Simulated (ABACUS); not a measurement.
# CaSi3Ir: single point with PBE

The system is CaSi3Ir.

```
Ir Ca Si
1.0
    -2.09450    2.09450    4.94328
     2.09450   -2.09450    4.94328
     2.09450    2.09450   -4.94328
Ir Ca Si
1 1 3
Cartesian
  0.0000 0.0000 6.3978
  0.0000 0.0000 9.8863
  0.0000 2.0945 2.5610
  2.0945 0.0000 2.5610
  0.0000 0.0000 4.0431
```

The cell is a database's computed one.

- Program: ABACUS 3.10.1
- Task: single point
- Functional: PBE
- Potentials or basis: PseudoDojo NC SR 0.4.1 PBE standard
- Cutoff: 925 eV
- Density cutoff: 3701 eV
- Basis: plane waves
- k mesh: 9 × 9 × 9
- Occupations: fermi-dirac, width 0.05 eV
- Spin: no spin polarisation

```yaml
Pressure: 1.7 GPa
Largest_force: 0.150 eV/Å
Band_gap_on_the_k_mesh: none (metal or under the smearing width)
```

Forces in eV/Å, atoms in the order of the input:
```
Ir   0.000  0.000 -0.150
Ca   0.000  0.000 -0.023
Si   0.000  0.000  0.111
Si   0.000  0.000  0.111
Si   0.000  0.000 -0.049
```

Stress tensor (GPa, compression positive):
```
1.76 0.00 0.00
0.00 1.76 0.00
0.00 0.00 1.44
```

Levels at points of the mesh, in eV from the Fermi level:
| k point | band 18 | band 19 | band 20 | band 21 | band 22 | band 23 |
| --- | --- | --- | --- | --- | --- | --- |
| (0.00, 0.00, 0.00) | -1.16 | -1.16 | 0.60 | 0.60 | 0.89 | 3.04 |

Run time: 83 s on 4 MPI ranks on AMD EPYC 7R13 Processor (Zen 3), with other jobs on the host, peak memory 0.48 GiB a rank.

Caveat: there are fewer bands than atomic start orbitals, so a level may be missed at k points of high symmetry. Spin-orbit coupling is left out, which matters for the levels of Ir.
